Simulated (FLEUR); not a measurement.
# TiAu (P-6m2) in FLEUR: a series of runs

The runs below take TiAu through band structure, equation of state, with SCAN.

Program: FLEUR MaX-R8.1 (later development tree). These are calculated values, not measurements. Logs are shortened: lines on timing, memory, paths and dates and some standing lists are left out, and cuts for length are marked.

### 1 The crystal as given

Symmetry: P-6m2, No. 187, hexagonal system. The conventional cell has a = 2.986 Å, b = 2.986 Å, c = 4.554 Å, α = 90.00°, β = 90.00°, γ = 120.00°. Au (site symmetry -6m2) has 6 Ti at 2.86 Å and 6 Au at 2.99 Å as nearest neighbours. Around Ti (site symmetry -6m2) lie 6 Au at 2.86 Å and 6 Ti at 2.99 Å.

Measurements of this composition are mostly on another form, of space group No. 51.

### 2 Band structure, SCAN

The input, inp.xml:

```xml
<?xml version="1.0" encoding="UTF-8" standalone="no"?>
<fleurInput fleurInputVersion="0.39">
   <comment>
      TiAu                                                                                                
   </comment>
   <calculationSetup>
      <cutoffs Kmax="4.1" Gmax="12.7" GmaxXC="12.7" numbands="0"/>
      <scfLoop itmax="80" minDistance="0.0001" maxIterBroyd="30" imix="Anderson" alpha="0.05" precondParam="0.0" spinf="2.0" sdNocoIR="T"/>
      <coreElectrons ctail="F" frcor="F" kcrel="0" coretail_lmax="0"/>
      <xcFunctional name="LibXC" relativisticCorrections="F">
         <LibXCName exchange="mgga_x_scan" correlation="mgga_c_scan"/>
         <AuxGGA exchange="117" correlation="130"/>
      </xcFunctional>
      <magnetism jspins="1"/>
      <soc l_soc="F" theta="0.0" phi="0.0" spav="F"/>
      <expertModes spex="0" secvar="F"/>
      <geometryOptimization l_f="F" forcealpha="1.0" forcemix="BFGS" epsdisp="0.00001" epsforce="0.00001"/>
      <ldaU l_linMix="F" mixParam="0.05" spinf="1.0"/>
   </calculationSetup>
   <cell>
      <bzIntegration valenceElectrons="31.0" mode="hist" fermiSmearingEnergy="0.00183747">
         <kPointListSelection listName="default-1"/>
         <!-- k-points included here -->
         <xi:include xmlns:xi="http://www.w3.org/2001/XInclude" href="kpts.xml"> </xi:include>
      </bzIntegration>
      <!-- symmetry operations included here -->
[... 33 lines left out ...]
         </electronConfig>
         <energyParameters s="4" p="4" d="3" f="4"/>
         <lo type="SCLO" l="0" n="3" eDeriv="0"/>
         <lo type="SCLO" l="1" n="3" eDeriv="0"/>
         <lo type="SCLO" l="1" n="3" eDeriv="1"/>
         <lo type="SCLO" l="2" n="3" eDeriv="2"/>
         <lo type="SCLO" l="3" n="4" eDeriv="2"/>
      </species>
   </atomSpecies>
   <atomGroups>
      <atomGroup species="Gold (Au)">
         <relPos label="                   1">1.000/3.000 -1.000/3.000 1.000/2.000</relPos>
         <force calculate="T" relaxXYZ="TTT"/>
      </atomGroup>
      <atomGroup species="Titanium (Ti)">
         <relPos label="                   2">.0000000000 .0000000000 .0000000000</relPos>
         <force calculate="T" relaxXYZ="TTT"/>
      </atomGroup>
   </atomGroups>
   <output dos="F" band="F" slice="F">
      <checks vchk="F" cdinf="F"/>
      <bandDOS minEnergy="-.5*Htr" maxEnergy="0.5*Htr" sigma="0.015" storeEVData="T"/>
      <vacuumDOS vacdos="F" integ="F" star="F" nstars="0" locx1="0.0" locy1="0.0" locx2="0.0" locy2="0.0" nstm="0" tworkf="0.0"/>
      <unfoldingBand unfoldBand="F" supercellX="1" supercellY="1" supercellZ="1"/>
      <plotting iplot="0" polar="F">
         <plot TwoD="T" vec1="  1.0  0.0  0.0" vec2="  0.0  1.0  0.0" vec3="  0.0  0.0  1.0" zero="  0.0  0.0  0.0" file="plot"/>
      </plotting>
      <chargeDensitySlicing numkpt="0" minEigenval="0.0" maxEigenval="0.0" nnne="0" pallst="F"/>
      <specialOutput eonly="F"/>
      <moessbauerParams electricFieldGradient="T" isomerShift="T" coreHyperfine="T" valenceHyperfine="T"/>
      <magneticCircularDichroism mcd="F" energyLo="-10.0" energyUp="0.0"/>
   </output>
  <!-- We include the file relax.xml here to enable relaxations (see documentation) -->
  <xi:include xmlns:xi="http://www.w3.org/2001/XInclude" href="relax.xml"> <xi:fallback/> </xi:include>
</fleurInput>
```

The input, crystal.txt:

```
TiAu
&input cartesian=F /
2.9864759274  0.0000000000  0.0000000000
-1.4932379637  2.5863640209  0.0000000000
0.0000000000  0.0000000000  4.5540180000
1.8897261246
1.0 1.0 1.0

2
79 0.3333333333  0.6666666667  0.5000000000
22 0.0000000000  0.0000000000  0.0000000000

&kpt div1=10 div2=10 div3=6 gamma=T /
```

The input, inp.xml (bands):

```
<?xml version="1.0" encoding="UTF-8" standalone="no"?>
<fleurInput fleurInputVersion="0.39">
   <comment>
      TiAu                                                                                                
   </comment>
   <calculationSetup>
      <cutoffs Kmax="4.1" Gmax="12.7" GmaxXC="12.7" numbands="0"/>
      <scfLoop itmax="80" minDistance="0.0001" maxIterBroyd="30" imix="Anderson" alpha="0.05" precondParam="0.0" spinf="2.0" sdNocoIR="T"/>
      <coreElectrons ctail="F" frcor="F" kcrel="0" coretail_lmax="0"/>
      <xcFunctional name="LibXC" relativisticCorrections="F">
         <LibXCName exchange="mgga_x_scan" correlation="mgga_c_scan"/>
         <AuxGGA exchange="117" correlation="130"/>
      </xcFunctional>
      <magnetism jspins="1"/>
      <soc l_soc="F" theta="0.0" phi="0.0" spav="F"/>
      <expertModes spex="0" secvar="F"/>
      <geometryOptimization l_f="F" forcealpha="1.0" forcemix="BFGS" epsdisp="0.00001" epsforce="0.00001"/>
      <ldaU l_linMix="F" mixParam="0.05" spinf="1.0"/>
   </calculationSetup>
   <cell>
      <bzIntegration valenceElectrons="31.0" mode="hist" fermiSmearingEnergy="0.00183747">
         <kPointListSelection listName="path-1"/>
         <!-- k-points included here -->
         <xi:include xmlns:xi="http://www.w3.org/2001/XInclude" href="kpts.xml"> </xi:include>
      </bzIntegration>
      <!-- symmetry operations included here -->
[... 33 lines left out ...]
         </electronConfig>
         <energyParameters s="4" p="4" d="3" f="4"/>
         <lo type="SCLO" l="0" n="3" eDeriv="0"/>
         <lo type="SCLO" l="1" n="3" eDeriv="0"/>
         <lo type="SCLO" l="1" n="3" eDeriv="1"/>
         <lo type="SCLO" l="2" n="3" eDeriv="2"/>
         <lo type="SCLO" l="3" n="4" eDeriv="2"/>
      </species>
   </atomSpecies>
   <atomGroups>
      <atomGroup species="Gold (Au)">
         <relPos label="                   1">1.000/3.000 -1.000/3.000 1.000/2.000</relPos>
         <force calculate="T" relaxXYZ="TTT"/>
      </atomGroup>
      <atomGroup species="Titanium (Ti)">
         <relPos label="                   2">.0000000000 .0000000000 .0000000000</relPos>
         <force calculate="T" relaxXYZ="TTT"/>
      </atomGroup>
   </atomGroups>
   <output dos="F" band="T" slice="F">
      <checks vchk="F" cdinf="F"/>
      <bandDOS minEnergy="-.5*Htr" maxEnergy="0.5*Htr" sigma="0.015" storeEVData="T"/>
      <vacuumDOS vacdos="F" integ="F" star="F" nstars="0" locx1="0.0" locy1="0.0" locx2="0.0" locy2="0.0" nstm="0" tworkf="0.0"/>
      <unfoldingBand unfoldBand="F" supercellX="1" supercellY="1" supercellZ="1"/>
      <plotting iplot="0" polar="F">
         <plot TwoD="T" vec1="  1.0  0.0  0.0" vec2="  0.0  1.0  0.0" vec3="  0.0  0.0  1.0" zero="  0.0  0.0  0.0" file="plot"/>
      </plotting>
      <chargeDensitySlicing numkpt="0" minEigenval="0.0" maxEigenval="0.0" nnne="0" pallst="F"/>
      <specialOutput eonly="F"/>
      <moessbauerParams electricFieldGradient="T" isomerShift="T" coreHyperfine="T" valenceHyperfine="T"/>
      <magneticCircularDichroism mcd="F" energyLo="-10.0" energyUp="0.0"/>
   </output>
  <!-- We include the file relax.xml here to enable relaxations (see documentation) -->
  <xi:include xmlns:xi="http://www.w3.org/2001/XInclude" href="relax.xml"> <xi:fallback/> </xi:include>
</fleurInput>
```

Potentials or basis: all-electron, FLAPW.

Run with:

```sh
> inpgen -f crystal.txt -profile fastHighL
> # inp.xml edited to the form shown
> fleur_MPI
> fleur_MPI   # second run, on inp.xml (bands)
```

The log of the run:

```text
Welcome to FLEUR        (www.flapw.de)
      MaX-Release 8.1          (www.max-centre.eu)
 func_ids         267         263         267         263
 MetaGGA potential functional detected - V_tau will be computed
 Auxiliary Potential for radial basis: exchange=         117  correlation=         130
The functional 'SCAN exchange of Sun, Ruzsinszky, and Perdew' is an exchange functional, it belongs to the 'MGGA' family and is defined in the reference(s):
[1] J. Sun, A. Ruzsinszky, and J. P. Perdew.,  Phys. Rev. Lett. 115, 036402 (2015)
The functional 'SCAN correlation of Sun, Ruzsinszky, and Perdew' is a correlation functional, it belongs to the 'MGGA' family and is defined in the reference(s):
[1] J. Sun, A. Ruzsinszky, and J. P. Perdew.,  Phys. Rev. Lett. 115, 036402 (2015)
 Using same functional for VXC and EXC

 ========== k-point set info ==========
 Selected k-point list: default-1
 k-point list type: mesh
 10 x 10 x 6
 Number of k points: 56

 ------------Calculation Setup---------------------------
 Number of MPI-tasks      :            1
 Number of PE/node        :            1
 Number of OMP-threads    :            1
 Most efficient MPI parallelization for:
           1           2           4           7           8          14          28          56
 Additional eigenvalue parallelization possible
 Number of basis functions:          357
 Approximate size of matrices (H+S) per k-point:         0.004 GB
 --------------------------------------------------------
The functional 'Hammer, Hansen, and Norskov' is an exchange functional, it belongs to the 'GGA' family and is defined in the reference(s):
[1] B. Hammer, L. B. Hansen, and J. K. Nørskov.,  Phys. Rev. B 59, 7413 (1999)
The functional 'Perdew, Burke & Ernzerhof' is a correlation functional, it belongs to the 'GGA' family and is defined in the reference(s):
[1] J. P. Perdew, K. Burke, and M. Ernzerhof.,  Phys. Rev. Lett. 77, 3865 (1996)
[2] J. P. Perdew, K. Burke, and M. Ernzerhof.,  Phys. Rev. Lett. 78, 1396 (1997)
 Using same functional for VXC and EXC
 Using auxiliary GGA potential for the first iteration of MetaGGA calculation.
 Reset of history
 Reset of history
 Iteration:     1   Distance:      52.10420275 me/bohr^3
The functional 'Hammer, Hansen, and Norskov' is an exchange functional, it belongs to the 'GGA' family and is defined in the reference(s):
[1] B. Hammer, L. B. Hansen, and J. K. Nørskov.,  Phys. Rev. B 59, 7413 (1999)
The functional 'Perdew, Burke & Ernzerhof' is a correlation functional, it belongs to the 'GGA' family and is defined in the reference(s):
[1] J. P. Perdew, K. Burke, and M. Ernzerhof.,  Phys. Rev. Lett. 77, 3865 (1996)
[2] J. P. Perdew, K. Burke, and M. Ernzerhof.,  Phys. Rev. Lett. 78, 1396 (1997)
 Using same functional for VXC and EXC
 Iteration:     2   Distance:      46.01586327 me/bohr^3
The functional 'Hammer, Hansen, and Norskov' is an exchange functional, it belongs to the 'GGA' family and is defined in the reference(s):
[1] B. Hammer, L. B. Hansen, and J. K. Nørskov.,  Phys. Rev. B 59, 7413 (1999)
The functional 'Perdew, Burke & Ernzerhof' is a correlation functional, it belongs to the 'GGA' family and is defined in the reference(s):
[1] J. P. Perdew, K. Burke, and M. Ernzerhof.,  Phys. Rev. Lett. 77, 3865 (1996)
[2] J. P. Perdew, K. Burke, and M. Ernzerhof.,  Phys. Rev. Lett. 78, 1396 (1997)
 Using same functional for VXC and EXC
 Iteration:     3   Distance:      43.54572830 me/bohr^3
The functional 'Hammer, Hansen, and Norskov' is an exchange functional, it belongs to the 'GGA' family and is defined in the reference(s):
[1] B. Hammer, L. B. Hansen, and J. K. Nørskov.,  Phys. Rev. B 59, 7413 (1999)
The functional 'Perdew, Burke & Ernzerhof' is a correlation functional, it belongs to the 'GGA' family and is defined in the reference(s):
[1] J. P. Perdew, K. Burke, and M. Ernzerhof.,  Phys. Rev. Lett. 77, 3865 (1996)
[2] J. P. Perdew, K. Burke, and M. Ernzerhof.,  Phys. Rev. Lett. 78, 1396 (1997)
 Using same functional for VXC and EXC
 Iteration:     4   Distance:      20.80792450 me/bohr^3
The functional 'Hammer, Hansen, and Norskov' is an exchange functional, it belongs to the 'GGA' family and is defined in the reference(s):
[1] B. Hammer, L. B. Hansen, and J. K. Nørskov.,  Phys. Rev. B 59, 7413 (1999)
The functional 'Perdew, Burke & Ernzerhof' is a correlation functional, it belongs to the 'GGA' family and is defined in the reference(s):
[1] J. P. Perdew, K. Burke, and M. Ernzerhof.,  Phys. Rev. Lett. 77, 3865 (1996)
[2] J. P. Perdew, K. Burke, and M. Ernzerhof.,  Phys. Rev. Lett. 78, 1396 (1997)
 Using same functional for VXC and EXC
 Iteration:     5   Distance:       9.68408550 me/bohr^3
The functional 'Hammer, Hansen, and Norskov' is an exchange functional, it belongs to the 'GGA' family and is defined in the reference(s):
[1] B. Hammer, L. B. Hansen, and J. K. Nørskov.,  Phys. Rev. B 59, 7413 (1999)
The functional 'Perdew, Burke & Ernzerhof' is a correlation functional, it belongs to the 'GGA' family and is defined in the reference(s):
[1] J. P. Perdew, K. Burke, and M. Ernzerhof.,  Phys. Rev. Lett. 77, 3865 (1996)
[2] J. P. Perdew, K. Burke, and M. Ernzerhof.,  Phys. Rev. Lett. 78, 1396 (1997)
 Using same functional for VXC and EXC
 Iteration:     6   Distance:       5.89597395 me/bohr^3
The functional 'Hammer, Hansen, and Norskov' is an exchange functional, it belongs to the 'GGA' family and is defined in the reference(s):
[1] B. Hammer, L. B. Hansen, and J. K. Nørskov.,  Phys. Rev. B 59, 7413 (1999)
The functional 'Perdew, Burke & Ernzerhof' is a correlation functional, it belongs to the 'GGA' family and is defined in the reference(s):
[1] J. P. Perdew, K. Burke, and M. Ernzerhof.,  Phys. Rev. Lett. 77, 3865 (1996)
[2] J. P. Perdew, K. Burke, and M. Ernzerhof.,  Phys. Rev. Lett. 78, 1396 (1997)
 Using same functional for VXC and EXC
[... 54 lines left out ...]
[2] J. P. Perdew, K. Burke, and M. Ernzerhof.,  Phys. Rev. Lett. 78, 1396 (1997)
 Using same functional for VXC and EXC
 Iteration:    15   Distance:       0.00266534 me/bohr^3
The functional 'Hammer, Hansen, and Norskov' is an exchange functional, it belongs to the 'GGA' family and is defined in the reference(s):
[1] B. Hammer, L. B. Hansen, and J. K. Nørskov.,  Phys. Rev. B 59, 7413 (1999)
The functional 'Perdew, Burke & Ernzerhof' is a correlation functional, it belongs to the 'GGA' family and is defined in the reference(s):
[1] J. P. Perdew, K. Burke, and M. Ernzerhof.,  Phys. Rev. Lett. 77, 3865 (1996)
[2] J. P. Perdew, K. Burke, and M. Ernzerhof.,  Phys. Rev. Lett. 78, 1396 (1997)
 Using same functional for VXC and EXC
 Iteration:    16   Distance:       0.00094791 me/bohr^3
The functional 'Hammer, Hansen, and Norskov' is an exchange functional, it belongs to the 'GGA' family and is defined in the reference(s):
[1] B. Hammer, L. B. Hansen, and J. K. Nørskov.,  Phys. Rev. B 59, 7413 (1999)
The functional 'Perdew, Burke & Ernzerhof' is a correlation functional, it belongs to the 'GGA' family and is defined in the reference(s):
[1] J. P. Perdew, K. Burke, and M. Ernzerhof.,  Phys. Rev. Lett. 77, 3865 (1996)
[2] J. P. Perdew, K. Burke, and M. Ernzerhof.,  Phys. Rev. Lett. 78, 1396 (1997)
 Using same functional for VXC and EXC
 Iteration:    17   Distance:       0.00047714 me/bohr^3
The functional 'Hammer, Hansen, and Norskov' is an exchange functional, it belongs to the 'GGA' family and is defined in the reference(s):
[1] B. Hammer, L. B. Hansen, and J. K. Nørskov.,  Phys. Rev. B 59, 7413 (1999)
The functional 'Perdew, Burke & Ernzerhof' is a correlation functional, it belongs to the 'GGA' family and is defined in the reference(s):
[1] J. P. Perdew, K. Burke, and M. Ernzerhof.,  Phys. Rev. Lett. 77, 3865 (1996)
[2] J. P. Perdew, K. Burke, and M. Ernzerhof.,  Phys. Rev. Lett. 78, 1396 (1997)
 Using same functional for VXC and EXC
 Iteration:    18   Distance:       0.00012705 me/bohr^3
The functional 'Hammer, Hansen, and Norskov' is an exchange functional, it belongs to the 'GGA' family and is defined in the reference(s):
[1] B. Hammer, L. B. Hansen, and J. K. Nørskov.,  Phys. Rev. B 59, 7413 (1999)
The functional 'Perdew, Burke & Ernzerhof' is a correlation functional, it belongs to the 'GGA' family and is defined in the reference(s):
[1] J. P. Perdew, K. Burke, and M. Ernzerhof.,  Phys. Rev. Lett. 77, 3865 (1996)
[2] J. P. Perdew, K. Burke, and M. Ernzerhof.,  Phys. Rev. Lett. 78, 1396 (1997)
 Using same functional for VXC and EXC
 Iteration:    19   Distance:       0.00005605 me/bohr^3

 ********************************************************************
 Run finished successfully
 Stop message:
   all done
 ********************************************************************
```

It took 1.8 min on 1 thread of Arm Neoverse V1, shared host; peak memory 0.11 GiB.

What came out:

```
Free energy                                           : -541536.4660 eV
Band gap along the path                               : none (metal or under the smearing width)
Valence electrons inside the program's atomic spheres : Au 17.52; Ti 10.43 (radii Au 2.5, Ti 2.5 bohr)
```

Levels at the corners of the path, in eV from the Fermi level:
```tsv
point	band 14	band 15	band 16	band 17	band 18	band 19
Γ	-3.84	-0.94	-0.09	0.87	0.87	2.36
M	-2.31	-0.69	-0.40	0.60	2.38	3.26
K	-0.26	-0.23	-0.11	1.29	1.74	3.04
Γ	-3.84	-0.94	-0.09	0.87	0.87	2.36
A	-3.88	-3.88	-0.03	1.17	1.17	2.32
L	-1.57	-1.24	0.49	0.74	1.47	2.77
H	-0.72	-0.65	-0.24	0.36	2.28	4.32
A	-3.88	-3.88	-0.03	1.17	1.17	2.32
L	-1.57	-1.24	0.49	0.74	1.47	2.77
M	-2.31	-0.69	-0.40	0.60	2.38	3.26
K	-0.26	-0.23	-0.11	1.29	1.74	3.04
H	-0.72	-0.65	-0.24	0.36	2.28	4.32
```

Core levels (eV from the Fermi level):
| atom | levels |
| --- | --- |
| 1 Au | 1s1/2 -80657.6, 2s1/2 -14217.8, 2p1/2 -13630.6, 2p3/2 -11794.8, 3s1/2 -3353.7, 3p1/2 -3090.4, 3p3/2 -2685.3, 4s1/2 -726.2, 3d3/2 -2249.7, 3d5/2 -2162.6, 4p1/2 -614.0, 4p3/2 -516.9, 4d3/2 -333.7, 4d5/2 -315.6, 4f5/2 -80.7, 4f7/2 -76.9 |
| 2 Ti | 1s1/2 -4863.8, 2s1/2 -532.1, 2p1/2 -443.0, 2p3/2 -437.2 |

Caveat: the meta-GGA is that of a development version, with a GGA for the radial functions and cores and without core tails; spin-orbit coupling is left out, which moves the levels of the heavy elements.

(Continued in part 2 of 2.)
